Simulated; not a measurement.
AgB$_{2}$ under strain

Theory: DFT PBEsol, scalar-relativistic, plane waves, PAW. (420 eV cutoff, 18×18×14 k-mesh, Gaussian smearing of 0.10 eV, no spin polarisation)

Reference structure (relaxed):

```
Ag B
1.0
     3.00598    0.00000    0.00000
    -1.50299    2.60325    0.00000
     0.00000    0.00000    3.94848
Ag B
1 2
Direct
  0.00000 0.00000 0.00000
  0.33333 0.66667 0.50000
  0.66667 0.33333 0.50000
```

Deformation: uniaxial strain along c, with the lengths of a and b and the atoms relaxed and the angles held, all within the symmetry that the strain leaves. Energies are extrapolated to zero smearing. On this cell's mesh the reference holds a stress of up to 0.22 GPa.

```tsv
strain (%)	ΔE (meV/atom)	a (Å)	b (Å)	c (Å)
-3.0	5.0	3.024	3.024	3.830
-2.0	1.9	3.018	3.018	3.870
-1.0	0.3	3.012	3.012	3.909
+0.0	0.0	3.006	3.006	3.948
+1.0	0.8	3.002	3.002	3.988
+2.0	2.8	2.997	2.997	4.027
+3.0	5.8	2.992	2.992	4.067
```

Problem. What stiffness (1/V) d²E/dε² at zero strain does a cubic fit over all points give?

Solution. A cubic fit gives (1/V) d²E/dε² = 187 GPa at zero strain (Young's modulus along this axis, angles held).

Problem. How does the free axis a answer a small strain?

Solution. Between the innermost points its strain is -0.18 times the applied one.

Cost: 7 runs of about 9 core-minutes in all, on Arm Neoverse V1 (shared hosts).